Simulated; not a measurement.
# LuGe2 (Cmcm): single point with LDA+D3(BJ)

Aim: the single point of LuGe2 with LDA+D3(BJ).

Everything below comes from runs of the program. Logs are shortened: lines on timing, memory, paths and dates and some standing lists are left out, and cuts for length are marked.

## Step 1: The undisturbed crystal

The structure is orthorhombic, space group Cmcm (No. 63). The conventional cell has a = 3.925 Å, b = 15.940 Å, c = 3.838 Å, α = 90.00°, β = 90.00°, γ = 90.00°. Lu (site symmetry m2m) is surrounded by 10 Ge at 2.88 to 3.18 Å. Ge (site symmetry m2m) is surrounded by 2 Ge at 2.52 Å and 4 Lu at 2.88 Å. Ge (site symmetry m2m) is surrounded by 4 Ge at 2.75 Å and 4 Lu at 2.96 to 3.06 Å.

The cell is a database's computed one.

## Step 2: Single point, LDA+D3(BJ), spin-orbit coupling, no magnetisation (cell strained at random at fixed volume)

run.py reads:

```python
import json

import ase.io
import numpy as np

import dft as az

atoms = ase.io.read("POSCAR", format="vasp")

calculation = (
    az.Crystal.from_ase(atoms)
    .calculation()
    .kpoints(5, 5, 5)
    .functional("lda", dispersion="d3bj")
    .pseudopotentials(kind="paw_fr")
    .spin("noncollinear", soc=True)
    .occupations(method="fermi_dirac", width=0.1)
    .forces()
    .stress()
    .band_table(publish=True)
)
outcome = calculation.run(threads=2, events_out="events.jsonl")

report = outcome.report
for line in open("events.jsonl"):
    event = json.loads(line)
    if event["event"] == "scf_iter":
        d = event["data"]
        print(f"SCF {d['iter']:3d}  HF = {d['harris_foulkes_ev']:.6f} eV  dr2 = {d['dr2_ev']:.2e} eV")
    elif event["event"] in ("relax_step", "md_step"):
        d = event["data"]
        print(f"{event['event']} {d['step']:3d}  E = {d['lagrangian_ev']:.6f} eV")
np.set_printoptions(precision=5, suppress=True, linewidth=110)
print("converged:", report["converged"], "after", report["n_iterations"], "iterations")
print(f"free energy {report['free_energy_ev']:.6f} eV, Fermi level {report['fermi_energy_ev']:.4f} eV")
for key in ("band_edges_ev", "magnetization_mub", "site_moments_mub", "site_moments_nc_mub", "forces_ev_ang",
                "stress_gpa"):
    if report.get(key) is not None:
        print(key, np.array(report[key]), sep="\n")
```

POSCAR reads:

```
LuGe2
1.0
    2.0549700000     -7.9483770000     -0.0338420000
    1.8991770000      7.9100200000      0.0568760000
    0.0225280000      0.0218450000      3.8300160000
Lu Ge
2 4
Direct
    0.1056304600      0.8943695400      0.2500000000
    0.8943695400      0.1056304600      0.7500000000
    0.4488189300      0.5511810700      0.2500000000
    0.5511810700      0.4488189300      0.7500000000
    0.7448740900      0.2551259100      0.2500000000
    0.2551259100      0.7448740900      0.7500000000
```

Potentials or basis: built-in PAW.

On the command line:

```console
$ python run.py
```

Standard output:

```text
DeckWarning: basis.ecutwfc = 420 eV, auto-derived from the records' recommended cutoffs: set by Lu (normal level)
DeckWarning: the engine holds no damping parameters fitted to this dispersion correction and functional, so the run takes those fitted to pbe (hamiltonian.dispersion, under Limitations)
PlacementWarning: RAYON_NUM_THREADS=2 ignored (pool sized by the plan → 2); use plan(threads=…)
SCF   1  HF = -45891.490152 eV  dr2 = 1.48e+01 eV
SCF   2  HF = -45889.825201 eV  dr2 = 7.63e+00 eV
SCF   3  HF = -45888.541533 eV  dr2 = 1.80e+00 eV
SCF   4  HF = -45888.147466 eV  dr2 = 3.08e-01 eV
SCF   5  HF = -45888.147683 eV  dr2 = 7.51e-02 eV
SCF   6  HF = -45888.128853 eV  dr2 = 6.18e-03 eV
SCF   7  HF = -45888.130562 eV  dr2 = 1.31e-03 eV
SCF   8  HF = -45888.130236 eV  dr2 = 1.19e-04 eV
SCF   9  HF = -45888.130118 eV  dr2 = 2.20e-05 eV
SCF  10  HF = -45888.130126 eV  dr2 = 4.69e-06 eV
SCF  11  HF = -45888.130126 eV  dr2 = 7.26e-07 eV
SCF  12  HF = -45888.130126 eV  dr2 = 1.64e-07 eV
SCF  13  HF = -45888.130126 eV  dr2 = 5.48e-08 eV
converged: True after 13 iterations
free energy -45888.130126 eV, Fermi level 12.9808 eV
magnetization_mub
0.0
site_moments_nc_mub
[[0. 0. 0.]
 [0. 0. 0.]
 [0. 0. 0.]
 [0. 0. 0.]
 [0. 0. 0.]
 [0. 0. 0.]]
forces_ev_ang
[[-0.02669  0.10916  0.01254]
 [ 0.02669 -0.10916 -0.01254]
 [-0.04465  0.29101 -0.06572]
 [ 0.04465 -0.29101  0.06572]
 [-0.03128 -0.19397 -0.01442]
 [ 0.03128  0.19397  0.01442]]
stress_gpa
[[-8.23339  1.07922 -0.91301]
 [ 1.07922 -8.86804 -0.74123]
 [-0.91301 -0.74123 -7.64461]]
```

engine_input.yaml:

```text
crystal:
  lattice:
    - [2.05497, -7.948377, -0.033842]
    - [1.899177, 7.91002, 0.056876]
    - [0.022528, 0.021845, 3.830016]
  atoms:
    - { symbol: Lu, position: [0.10563046000000004, 0.89436954, 0.24999999999999997] }
    - { symbol: Lu, position: [0.8943695399999999, 0.10563045999999995, 0.75] }
    - { symbol: Ge, position: [0.44881893, 0.55118107, 0.25] }
    - { symbol: Ge, position: [0.55118107, 0.44881893, 0.75] }
    - { symbol: Ge, position: [0.74487409, 0.25512591000000007, 0.25] }
    - { symbol: Ge, position: [0.25512591, 0.74487409, 0.75] }
kpoints:
  mp_grid:
    grid: [5, 5, 5]
hamiltonian:
  xc: lda
  dispersion: d3bj
  pseudopotentials:
    kind: paw_fr
magnetization:
  noncollinear: true
  spin_orbit: true
scf:
  occupations:
    method: fermi_dirac
    width: 0.1
output:
  forces: true
  stress: true
  eigenvalues: true
```

Run time: 3.4 min. Hardware: 2 threads of Arm Neoverse V1, shared host; peak memory 1.9 GiB.

What came out:

```yaml
Free_energy: -45888.1301 eV
Pressure: -8.2 GPa
Largest_force: 0.302 eV/Å
Band_gap_on_the_k_mesh: none (metal or under the smearing width)
```

Forces on the atoms (eV/Å):
```
Lu  -0.027  0.109  0.013
Lu   0.027 -0.109 -0.013
Ge  -0.045  0.291 -0.066
Ge   0.045 -0.291  0.066
Ge  -0.031 -0.194 -0.014
Ge   0.031  0.194  0.014
```

Stress tensor (GPa, compression positive):
```
-8.23  1.08 -0.91
 1.08 -8.87 -0.74
-0.91 -0.74 -7.64
```

Caveat: pairwise dispersion overbinds metals, which lowers pressure and volume; the dispersion damping was fitted for another functional or another form of the correction.
